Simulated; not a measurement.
Input, command and steps of a relaxation.

```yaml
crystal:
  lattice:
    - [6.7439868524, 0.0, 0.0]
    - [-3.3719934262, 5.840463937, 0.0]
    - [0.0, 0.0, 3.54096268]
  atoms:
    - { symbol: Ge, position: [0.66666667, 0.33333333, 0.0] }
    - { symbol: Ge, position: [0.33333333, 0.66666667, 0.0] }
    - { symbol: Ge, position: [0.0, 0.0, 0.5] }
    - { symbol: Pt, position: [0.6218124, 0.0, 0.5] }
    - { symbol: Pt, position: [0.3781876, 0.3781876, 0.5] }
    - { symbol: Pt, position: [0.0, 0.6218124, 0.5] }
    - { symbol: Pt, position: [0.0, 0.28307249, 0.0] }
    - { symbol: Pt, position: [0.71692751, 0.71692751, 0.0] }
    - { symbol: Pt, position: [0.28307249, 0.0, 0.0] }
basis:
  ecutwfc: 420
kpoints:
  mp_grid: { grid: [3, 3, 6] }
hamiltonian:
  xc: pbe
scf:
  occupations: { method: gaussian, width: 0.1 }
  lower_state_search: "off"
output:
  forces: true
  stress: true
  eigenvalues: true
relax:
  adjacent_minimum: "off"
  f_tol: 0.04
  max_steps: 70
  cell: { stress_tol: 0.4 }
```

```bash
dft run input.yaml --threads 1 --pin off --max-ram 2560MiB --backend cpu --events-out ev --progress --plain --runs-dir out
```

Method: DFT PBE, scalar-relativistic, plane waves, PAW.

Of 5 frames 5 are shown, positions in Å and forces in eV/Å; the SCF threshold varies from step to step. Steps run on the plane waves of an earlier cell, with a Pulay correction in the pressure. The basis is chosen afresh for the last frame, the zero of the energies, and at times for earlier ones too; energy and pressure step there, also at an unchanged geometry.

```xyz
9
Lattice="6.7440 0.0000 0.0000 -3.3720 5.8405 0.0000 0.0000 0.0000 3.5410" Properties=species:S:1:pos:R:3:forces:R:3 pbc="T T T" step=1 free_energy_over_end_meV_per_atom=7.58 pressure_GPa=4.71
Ge    3.3720    1.9468    0.0000    0.0000    0.0000    0.0000
Ge    0.0000    3.8936    0.0000    0.0000    0.0000    0.0000
Ge    0.0000    0.0000    1.7705    0.0000    0.0000    0.0000
Pt    4.1935    0.0000    1.7705   -0.0395    0.0000    0.0000
Pt    1.2752    2.2088    1.7705    0.0197    0.0342    0.0000
Pt   -2.0967    3.6317    1.7705    0.0197   -0.0342    0.0000
Pt   -0.9545    1.6533    0.0000   -0.0021    0.0036    0.0000
Pt    2.4175    4.1872    0.0000   -0.0021   -0.0036    0.0000
Pt    1.9090    0.0000    0.0000    0.0042    0.0000    0.0000
9
Lattice="6.8741 0.0000 0.0000 -3.4370 5.9531 0.0000 0.0000 0.0000 3.5566" Properties=species:S:1:pos:R:3:forces:R:3 pbc="T T T" step=2 free_energy_over_end_meV_per_atom=4.58 pressure_GPa=-3.59
Ge    3.4370    1.9844    0.0000    0.0000    0.0000    0.0000
Ge    0.0000    3.9688    0.0000    0.0000    0.0000    0.0000
Ge    0.0000    0.0000    1.7783    0.0000    0.0000    0.0000
Pt    4.2951    0.0000    1.7783    0.0689    0.0000    0.0000
Pt    1.2895    2.2335    1.7783   -0.0345   -0.0597    0.0000
Pt   -2.1475    3.7196    1.7783   -0.0345    0.0597    0.0000
Pt   -0.9857    1.7073    0.0000   -0.0424    0.0734    0.0000
Pt    2.4513    4.2458    0.0000   -0.0424   -0.0734    0.0000
Pt    1.9715    0.0000    0.0000    0.0848    0.0000    0.0000
9
Lattice="6.8742 0.0000 0.0000 -3.4371 5.9532 0.0000 0.0000 0.0000 3.4863" Properties=species:S:1:pos:R:3:forces:R:3 pbc="T T T" step=3 free_energy_over_end_meV_per_atom=0.21 pressure_GPa=-0.23
Ge    3.4371    1.9844    0.0000    0.0000    0.0000    0.0000
Ge    0.0000    3.9688    0.0000    0.0000    0.0000    0.0000
Ge    0.0000    0.0000    1.7432    0.0000    0.0000    0.0000
Pt    4.3067    0.0000    1.7432    0.0267    0.0000    0.0000
Pt    1.2837    2.2235    1.7432   -0.0133   -0.0231    0.0000
Pt   -2.1534    3.7298    1.7432   -0.0133    0.0231    0.0000
Pt   -0.9933    1.7204    0.0000   -0.0219    0.0379    0.0000
Pt    2.4438    4.2328    0.0000   -0.0219   -0.0379    0.0000
Pt    1.9865    0.0000    0.0000    0.0438    0.0000    0.0000
9
Lattice="6.8719 0.0000 0.0000 -3.4360 5.9513 0.0000 0.0000 0.0000 3.4857" Properties=species:S:1:pos:R:3:forces:R:3 pbc="T T T" step=4 free_energy_over_end_meV_per_atom=0.15 pressure_GPa=-0.02
Ge    3.4360    1.9838    0.0000    0.0000    0.0000    0.0000
Ge    0.0000    3.9675    0.0000    0.0000    0.0000    0.0000
Ge    0.0000    0.0000    1.7428    0.0000    0.0000    0.0000
Pt    4.3071    0.0000    1.7428    0.0213    0.0000    0.0000
Pt    1.2824    2.2212    1.7428   -0.0106   -0.0184    0.0000
Pt   -2.1536    3.7301    1.7428   -0.0106    0.0184    0.0000
Pt   -0.9939    1.7215    0.0000   -0.0160    0.0277    0.0000
Pt    2.4420    4.2297    0.0000   -0.0160   -0.0277    0.0000
Pt    1.9878    0.0000    0.0000    0.0320    0.0000    0.0000
9
Lattice="6.8719 0.0000 0.0000 -3.4360 5.9513 0.0000 0.0000 0.0000 3.4857" Properties=species:S:1:pos:R:3:forces:R:3 pbc="T T T" step=5 free_energy_over_end_meV_per_atom=0.00 pressure_GPa=-0.03
Ge    3.4360    1.9838    0.0000    0.0000    0.0000    0.0000
Ge    0.0000    3.9675    0.0000    0.0000    0.0000    0.0000
Ge    0.0000    0.0000    1.7428    0.0000    0.0000    0.0000
Pt    4.3071    0.0000    1.7428    0.0214    0.0000    0.0000
Pt    1.2824    2.2212    1.7428   -0.0107   -0.0186    0.0000
Pt   -2.1536    3.7301    1.7428   -0.0107    0.0186    0.0000
Pt   -0.9939    1.7215    0.0000   -0.0160    0.0277    0.0000
Pt    2.4420    4.2297    0.0000   -0.0160   -0.0277    0.0000
Pt    1.9878    0.0000    0.0000    0.0320    0.0000    0.0000
```

Time: 85 s on 1 thread of Arm Neoverse V1, with other jobs on the host, peak memory 0.44 GiB.

The k mesh is coarse. Spin–orbit coupling is left out, which can shift energies with elements as heavy as these.